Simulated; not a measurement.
NaTiO2:

```
CELL_PARAMETERS angstrom
1.50659 0.86983 5.39905
-1.50659 0.86983 5.39905
0.00000 -1.73966 5.39905
ATOMIC_POSITIONS crystal
Ti 0.50000 0.50000 0.50000
Na 0.00000 0.00000 0.00000
O 0.23620 0.23620 0.23620
O 0.76380 0.76380 0.76380
```

The cell comes from a database or a generator and needn't be the stable form of this composition.

Base run:

- Program: an electronic-structure code
- Functional: PBEsol
- Potentials or basis: built-in PAW
- Cutoff: 420 eV (not typed: the program's choice for these potentials)
- k mesh: 10 × 10 × 10
- Occupations: fermi-dirac, width 0.05 eV
- Spin: no spin polarisation
- Hubbard terms: Ti d U = 5 eV

Its results: band gap on the k mesh none (metal or under the smearing width); pressure -0.3 GPa; largest force 0.089 eV/Å.

The run is repeated on the same cell with these changes: hubbard terms from Ti d U = 5 eV to Ti d U = 4 eV. What comes out?

Band gap on the k mesh none (metal or under the smearing width); pressure -1.1 GPa; largest force 0.058 eV/Å.

Caveats: an odd number of electrons without spin polarisation forces a metal; a magnetic or distorted state may lie lower; U without spin polarisation on a metal has little footing; the PAW data sets come from PBE, with cores solved anew for the run's functional, which leaves a small shift of forces and pressure.

Run times: two timed runs behind this (inputs of 4 atoms) took 12 s of wall time each, on 2 threads of Arm Neoverse V2. Launch command: `dft run input.yaml --threads 2 --pin off --max-ram 5632MiB --backend cpu --events-out ev --progress --plain --runs-dir out`. The hosts were shared with other jobs. The program was a development build.
